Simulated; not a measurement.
**Ga2AsP under changes of volume**

One of the cells (21.461 Å³/atom); the others are scaled copies at fixed shape and fractional positions:

```
CELL_PARAMETERS angstrom
1.96511 1.13456 6.41726
-1.96511 1.13456 6.41726
0.00000 -2.26911 6.41726
ATOMIC_POSITIONS crystal
As 0.87507 0.87507 0.87507
Ga 0.49751 0.49751 0.49751
Ga 0.00244 0.00244 0.00244
P 0.37498 0.37498 0.37498
```

The cell comes from a database or a generator and needn't be the stable form of this composition.

- Program: an electronic-structure code
- Functional: PBEsol
- Potentials or basis: all-electron LAPW, scalar-relativistic
- Cutoff: 324 eV (chosen from the basis error)
- Basis error allowed: 0.001 eV/atom
- k mesh: 8 × 8 × 8
- Occupations: fermi-dirac, width 0.05 eV
- Spin: no spin polarisation

```csv
volume (Å³/atom),energy over the lowest point (meV/atom),pressure (GPa),gap on the mesh (eV),largest force (eV/Å)
20.174,16.92,4.9,1.20,0.075
20.603,6.44,2.9,1.18,0.056
21.032,0.97,1.2,1.06,0.039
21.461,0.00,-0.4,0.93,0.023
21.890,3.04,-1.8,0.79,0.009
22.320,?,?,?,?
22.749,19.50,-4.2,0.51,0.019
```

**Question.** What does the run at 22.320 Å³/atom give?

**Answer.** Energy over the lowest point 9.67 meV/atom; pressure -3.1 GPa; gap on the mesh 0.65 eV; largest force 0.007 eV/Å.

Worked out: A Birch-Murnaghan fit of order 3 (a polynomial in V^(-2/3)) to the other rows has its minimum at 21.34 Å³/atom with B0 = V·E''(V) = 77 GPa and B' = 4.6 at fixed shape and positions, which overstates the stiffness. It gives 9.67 meV/atom at 22.320 Å³/atom, against the run's 9.67, and -dE/dV = -3.1 GPa, against -3.1. A parabola through the other rows of the gap, of slope -8.03 eV per unit of ln V there, gives 0.66 eV, against the run's 0.65.

Energies are extrapolated to zero smearing.

A mesh can miss the band edges. Spin-orbit coupling on As, Ga is left out.

Run times: 7 timed runs behind this (PBEsol single point; inputs of 4 atoms) needed 80 to 82 s of wall time each (median 81 s), on 2 threads of Arm Neoverse V1. Launch command: `dft run input.yaml --threads 2 --pin off --max-ram 8192MiB --backend cpu --events-out ev --progress --plain --runs-dir out`. The hosts were shared, and the program was a development build.
